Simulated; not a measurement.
Crystal: MnAu.

```
Au Mn
1.0
     3.20776    0.00000    0.00000
     0.00000    3.20776    0.00000
     0.00000    0.00000    3.20776
Au Mn
1 1
Direct
  0.00000 0.00000 0.00000
  0.50000 0.50000 0.50000
```

The cell comes from a database or a generator and needn't be the stable form of this composition.

Base run:

```yaml
Program: an electronic-structure code
Functional: PBE
Potentials_or_basis: built-in PAW
Cutoff: "420 eV (not typed: the program's choice for these potentials)"
k_mesh: 11 × 11 × 11
Occupations: fermi-dirac, width 0.05 eV
Spin: collinear spin, ferromagnetic start
Starting_moments: "[0.0, 4.0] μB"
```

Its results: band gap on the k mesh none (metal or under the smearing width); pressure 0.9 GPa; net moment 4.12 μB per cell; site moments Au +0.10; Mn +3.93 μB.

Task: After a change of settings the same cell gave: band gap on the k mesh none (metal or under the smearing width); pressure -11.7 GPa; net moment 3.96 μB per cell; site moments Au +0.08; Mn +3.78 μB. Which change was it?
A. functional from PBE to LDA; k mesh from 11 × 11 × 11 to 8 × 8 × 8
B. potentials or basis from built-in PAW to JTH PAW; cutoff from 420 eV (not typed: the program's choice for these potentials) to 1290 eV (not typed: the program's choice for these potentials); k mesh from 11 × 11 × 11 to 8 × 8 × 8; valence electrons from 34 to 26
C. cutoff from 420 eV (not typed: the program's choice for these potentials) to 350 eV; k mesh from 11 × 11 × 11 to 8 × 8 × 8

Result: A.

Caveats: spin-orbit coupling is left out, which moves the levels of the heavy elements (some runs); the PAW data sets come from PBE, with cores solved anew for the run's functional, which leaves a small shift of forces and pressure (some runs).

Wall times with 2 atoms in the input: PBE single point (2 runs), 1.9 to 3.3 s each; LDA band structure, 4.9 s; PBE band structure, 12 s. They ran on 2 threads of Intel Xeon at 2.7 GHz. Launch command: `dft run input.yaml --threads 2 --pin off --max-ram 5632MiB --backend cpu --events-out ev --progress --plain --runs-dir out`. This isn't a like-for-like benchmark. The hosts were shared, and the program was a development build.
